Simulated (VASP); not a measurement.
# TePt (R-3m) in VASP: single point with PBE

Aim: the single point of TePt with PBE.

All numbers are computed with VASP 6.6.1; they aren't measurements. Logs are shortened: lines on timing, memory, paths and dates and some standing lists are left out, and cuts for length are marked.

## 1. The structure

It takes space group R-3m (No. 166, trigonal). The conventional cell has a = 3.974 Å, b = 3.974 Å, c = 20.768 Å, α = 90.00°, β = 90.00°, γ = 120.00°. Te (site symmetry 3m) has 3 Pt at 2.60 Å as nearest neighbours. Pt (site symmetry 3m) has 3 Te at 2.60 Å and 3 Pt at 2.74 Å as nearest neighbours.

The cell is a database's computed one.

## 2. Single point, PBE

The input, INCAR:

```
SYSTEM = TePt
  PREC = Accurate
  ENCUT = 520
  EDIFF = 1E-6
  ISMEAR = 0
  SIGMA = 0.1
  LREAL = .FALSE.
  LASPH = .TRUE.
  NELM = 100
  ALGO = Fast
  ISIF = 2
  LWAVE = .FALSE.
  LCHARG = .FALSE.
  GGA = PE
  NBANDS = 24
```

The input, KPOINTS:

```
regular mesh
0
G
  6 6 6
  0 0 0
```

The input, POSCAR:

```
TePt
1.0
    1.9869030000      1.1471390000      6.9227450000
   -1.9869030000      1.1471390000      6.9227450000
    0.0000000000     -2.2942780000      6.9227450000
Te Pt
2 2
Direct
    0.9046300000      0.9046300000      0.9046300000
    0.0953700000      0.0953700000      0.0953700000
    0.6305910000      0.6305910000      0.6305910000
    0.3694090000      0.3694090000      0.3694090000
```

Potentials or basis: VASP PAW PBE potentials, release 64 (Te, Pt).

Launch:

```bash
cat potpaw_PBE.64/Te/POTCAR potpaw_PBE.64/Pt/POTCAR > POTCAR
mpirun -np 1 vasp_std > vasp.out
```

OUTCAR:

```text
SYSTEM = TePt
   PREC = Accurate
   ENCUT = 520
   EDIFF = 1E-6
   ISMEAR = 0
   LREAL = .FALSE.
   LASPH = .TRUE.
   NELM = 100
   ISIF = 2
   GGA = PE

 ion  position               nearest neighbor table
   1  0.905  0.905  0.905-   3 2.60   3 2.60   3 2.60   4 3.57   4 3.57   4 3.57
   2  0.095  0.095  0.095-   4 2.60   4 2.60   4 2.60   3 3.57   3 3.57   3 3.57
   3  0.631  0.631  0.631-   1 2.60   1 2.60   1 2.60   4 2.74   4 2.74   4 2.74   2 3.57   2 3.57
                             2 3.57
   4  0.369  0.369  0.369-   2 2.60   2 2.60   2 2.60   3 2.74   3 2.74   3 2.74   1 3.57   1 3.57
                             1 3.57

  LATTYP: Found a trigonal (rhomboedric) cell.
 ALAT       =     7.2930178768
 COS(alpha) =     0.8515539041

  Lattice vectors:

 A1 = (   1.9869030000,   1.1471390000,   6.9227450000)
 A2 = (  -1.9869030000,   1.1471390000,   6.9227450000)
 A3 = (   0.0000000000,  -2.2942780000,   6.9227450000)

Analysis of symmetry for initial positions (statically):
=====================================================================
 Subroutine PRICEL returns:
 Original cell was already a primitive cell.

 Routine SETGRP: Setting up the symmetry group for a
 trigonal (rhombohedral) supercell.

 Subroutine GETGRP returns: Found 12 space group operations
 (whereof 12 operations were pure point group operations)
 out of a pool of 12 trial point group operations.

The static configuration has the point symmetry D_3d.

Analysis of symmetry for dynamics (positions and initial velocities):
=====================================================================
 Subroutine PRICEL returns:
 Original cell was already a primitive cell.

 Routine SETGRP: Setting up the symmetry group for a
 trigonal (rhombohedral) supercell.

 Subroutine GETGRP returns: Found 12 space group operations
 (whereof 12 operations were pure point group operations)
 out of a pool of 12 trial point group operations.

The dynamic configuration has the point symmetry D_3d.

 Subroutine INISYM returns: Found 12 space group operations
 (whereof 12 operations are pure point group operations),
 and found     1 'primitive' translations

----------------------------------------------------------------------------------------

                                     Primitive cell

  volume of cell :      94.6722

  direct lattice vectors                    reciprocal lattice vectors
     1.986903000  1.147139000  6.922745000     0.251647916  0.145288990  0.048150457
    -1.986903000  1.147139000  6.922745000    -0.251647916  0.145288990  0.048150457
     0.000000000 -2.294278000  6.922745000     0.000000000 -0.290577980  0.048150457

  length of vectors
     7.293017877  7.293017877  7.293017885     0.294540372  0.294540372  0.294540369

  position of ions in fractional coordinates (direct lattice)
     0.904630000  0.904630000  0.904630000
     0.095370000  0.095370000  0.095370000
     0.630591000  0.630591000  0.630591000
     0.369409000  0.369409000  0.369409000

  ion indices of the primitive-cell ions
   primitive index   ion index
                 1           1
                 2           2
                 3           3
                 4           4

----------------------------------------------------------------------------------------

 KPOINTS: regular mesh

Automatic generation of k-mesh.
 Grid dimensions read from file:
 generate k-points for:    6    6    6

 Generating k-lattice:

  Cartesian coordinates                     Fractional coordinates (reciprocal lattice)
     0.041941319  0.024214832  0.008025076     0.166666667 -0.000000000 -0.000000000
    -0.041941319  0.024214832  0.008025076    -0.000000000  0.166666667 -0.000000000
     0.000000000 -0.048429663  0.008025076    -0.000000000 -0.000000000  0.166666667

  Length of vectors
     0.049090062  0.049090062  0.049090061

  Shift w.r.t. Gamma in fractional coordinates (k-lattice)
     0.000000000  0.000000000  0.000000000

 Subroutine IBZKPT returns following result:
 ===========================================

 Found     32 irreducible k-points:

 Following reciprocal coordinates:
            Coordinates               Weight
  0.000000  0.000000  0.000000      1.000000
  0.166667 -0.000000  0.000000      6.000000
  0.333333 -0.000000  0.000000      6.000000
  0.500000 -0.000000  0.000000      3.000000
  0.166667  0.166667  0.000000      6.000000
  0.333333  0.166667  0.000000     12.000000
[... 16 lines left out ...]
  0.500000  0.500000  0.166667      6.000000
 -0.333333  0.500000  0.166667     12.000000
 [... further k-points ...]
   k-points           NKPTS =     32   k-points in BZ     NKDIM =     32   number of bands    NBANDS=     24
   number of dos      NEDOS =    301   number of ions     NIONS =      4
   total plane-waves  NPLWV = 157464
   dimension x,y,z NGX =    54 NGY =   54 NGZ =   54
   dimension x,y,z NGXF=   108 NGYF=  108 NGZF=  108
   ions per type =               2   2
   NGX,Y,Z   is equivalent  to a cutoff of  12.31, 12.31, 12.31 a.u.
   NGXF,Y,Z  is equivalent  to a cutoff of  24.62, 24.62, 24.62 a.u.
 SYSTEM =  TePt
   PREC   = accura    normal or accurate (medium, high low for compatibility)
   ISTART =      0    job   : 0-new  1-cont  2-samecut
   ICHARG =      2    charge: 1-file 2-atom 10-const
   ISPIN  =      1    spin polarized calculation?
   LNONCOLLINEAR =      F non collinear calculations
   LSORBIT =      F    spin-orbit coupling
   LASPH  =      T    aspherical Exc in radial PAW
   ENCUT  =  520.0 eV  38.22 Ry    6.18 a.u.  13.56 13.56 13.56*2*pi/ulx,y,z
   NELM   =    100;   NELMIN=  2; NELMDL= -5     # of ELM steps
   EDIFF  = 0.1E-05   stopping-criterion for ELM
   LREAL  =      F    real-space projection
   EDIFFG = 0.1E-04   stopping-criterion for IOM
   NSW    =      0    number of steps for IOM
   IBRION =     -1    ionic relax: 0-MD 1-quasi-New 2-CG
   NFREE  =      0    steps in history (QN), initial steepest desc. (CG)
   ISIF   =      2    stress and relaxation
   ISYM   =      2    0-nonsym 1-usesym 2-fastsym
   POTIM  = 0.5000    time-step for ionic-motion
   TEBEG  =    0.0;   TEEND  =   0.0 temperature during run
   PSTRESS=    0.0 pullay stress
   NELECT =      32.0000    total number of electrons
   NUPDOWN=      -1.0000    fix difference up-down
   EMIN   =  10.00;   EMAX   =-10.00  energy-range for DOS
   EFERMI =   0.00;   METHOD = LEGACY
   ISMEAR =     0;   SIGMA  =   0.10  broadening in eV -4-tet -1-fermi 0-gaus
   EFERMI_NEDOS =   21; number of points for ismear=-14 and -15
   IALGO  =     68    algorithm
   IMIX   =      4    mixing-type and parameters
     AMIX     =   0.40;   BMIX     =  1.00
     AMIX_MAG =   1.60;   BMIX_MAG =  1.00
  volume/ion in A,a.u.               =      23.67       159.72
  Fermi-wavevector in a.u.,A,eV,Ry     =   1.140383  2.155011 17.694014  1.300473
  Thomas-Fermi vector in A             =   2.277085
   LORBIT       =      0    0 simple, 1 ext, 2 COOP (PROOUT), +10 PAW based schemes
   GGA     = PE    functional components
   LHFCALC =     F    Hartree Fock is set to
   AEXX    =    0.0000 exact exchange contribution
   IVDW    =     0    specifies the selected vdW correction
   LEPSILON=     F    determine dielectric tensor
   LRPA    =     F    only Hartree local field effects (RPA)
 non-spin polarized calculation
 RMM-DIIS sequential band-by-band and
 Gauss-broadening in eV      SIGMA  =   0.10
  energy-cutoff  :      520.00
  volume of cell :       94.67
 maximum number of plane-waves:      2582
   NGX = 27   NGY = 27   NGZ = 27

 number of electron      32.0000001 magnetization

 Free energy of the ion-electron system (eV)
  ---------------------------------------------------
  ext. energy  EPLUGINS =         0.00000000
  ---------------------------------------------------
  free energy    TOTEN  =       -19.84235216 eV

  energy without entropy =      -19.82517691  energy(sigma->0) =      -19.83376454

 E-fermi :   7.8187     XC(G=0): -10.6368

 val. band max:        7.8063670709   @ k =   0.5000   0.3333   0.1667
 cond. band min:       7.8369729199   @ k =   0.3333   0.1667   0.0000
 fundamental gap:      0.0306058490
 Fermi energy:         7.8187463308

 k-point     1 :       0.0000    0.0000    0.0000
  band No.  band energies     occupation
      1      -5.2264      2.00000
      2      -3.9682      2.00000
      3       1.3203      2.00000
      4       2.4820      2.00000
      5       2.4820      2.00000
      6       3.1421      2.00000
[... 16 lines left out ...]
     23      14.2804      0.00000
     24      15.8611      0.00000

 k-point     2 :       0.1667   -0.0000    0.0000
  band No.  band energies     occupation
      1      -4.9581      2.00000
      2      -3.8555      2.00000
      3       1.5670      2.00000
      4       2.4987      2.00000
      5       2.5474      2.00000
      6       2.8928      2.00000
[... 16 lines left out ...]
     23      14.8731      0.00000
     24      15.0472      0.00000

 k-point     3 :       0.3333   -0.0000    0.0000
  band No.  band energies     occupation
      1      -4.3247      2.00000
      2      -3.5896      2.00000
      3       1.5894      2.00000
      4       1.9602      2.00000
      5       2.7867      2.00000
      6       3.5112      2.00000
[... 16 lines left out ...]
     23      15.7454      0.00000
     24      16.3229      0.00000
[... 514 lines left out ...]
 k-point    23 :       0.5000    0.5000    0.1667
  band No.  band energies     occupation
      1      -4.0754      2.00000
      2      -3.9042      2.00000
      3       1.6522      2.00000
      4       2.4593      2.00000
      5       2.7591      2.00000
      6       2.9555      2.00000
[... 16 lines left out ...]
     23      14.4717      0.00000
     24      15.0435      0.00000

 k-point    24 :      -0.3333    0.5000    0.1667
  band No.  band energies     occupation
      1      -3.7165      2.00000
      2      -3.7076      2.00000
      3       1.6483      2.00000
      4       2.3466      2.00000
      5       3.0137      2.00000
      6       3.0979      2.00000
[... 16 lines left out ...]
     23      14.8214      0.00000
     24      16.7847      0.00000

 [... further k-points ...]

------------------------ aborting loop because EDIFF is reached ----------------------------------------

  FORCE on cell =-STRESS in cart. coord.  units (eV):
  Direction    XX          YY          ZZ          XY          YZ          ZX
  --------------------------------------------------------------------------------------
  -------------------------------------------------------------------------------------
  Total        1.6601619      1.6601619      0.5888291      0.0000000      0.0000000      0.0000000
  in kB       28.0956264     28.0956273      9.9650050      0.0000000      0.0000000      0.0000000
  external PRESSURE =      22.0520862 kB  Pullay stress =       0.0000000 kB

 VOLUME and BASIS-vectors are now :
 -----------------------------------------------------------------------------
  energy-cutoff  :      520.00
  volume of cell :       94.67
      direct lattice vectors                 reciprocal lattice vectors
     1.986903000  1.147139000  6.922745000     0.251647916  0.145288990  0.048150457
    -1.986903000  1.147139000  6.922745000    -0.251647916  0.145288990  0.048150457
     0.000000000 -2.294278000  6.922745000     0.000000000 -0.290577980  0.048150457

 POSITION                                       TOTAL-FORCE (eV/Angst)
 -----------------------------------------------------------------------------------
      0.00000      0.00000     18.78757         0.000000     -0.000000     -0.243206
      0.00000      0.00000      1.98067         0.000000      0.000000      0.243206
      0.00000      0.00000     13.09626         0.000000      0.000000      0.143355
      0.00000      0.00000      7.67197         0.000000     -0.000000     -0.143355
 -----------------------------------------------------------------------------------
    total drift:                               -0.000000      0.000000     -0.000000

  FREE ENERGIE OF THE ION-ELECTRON SYSTEM (eV)
  ---------------------------------------------------
  free  energy   TOTEN  =       -19.8423521639 eV

  energy  without entropy=      -19.8251769140  energy(sigma->0) =      -19.83376454
```

Wall time 2.3 min (1 thread of Intel Xeon 6975P-C (Granite Rapids), shared host); peak memory 0.38 GiB.

Results:

```
Free energy            : -19.8424 eV
Pressure               : 2.2 GPa
Largest force          : 0.243 eV/Å
Band gap on the k mesh : none (metal or under the smearing width)
```

Forces in eV/Å, atoms in the order of the input:
```
Te   0.000  0.000 -0.243
Te   0.000  0.000  0.243
Pt   0.000  0.000  0.143
Pt   0.000  0.000 -0.143
```

Stress tensor (GPa, compression positive):
```
2.81 0.00 0.00
0.00 2.81 0.00
0.00 0.00 1.00
```
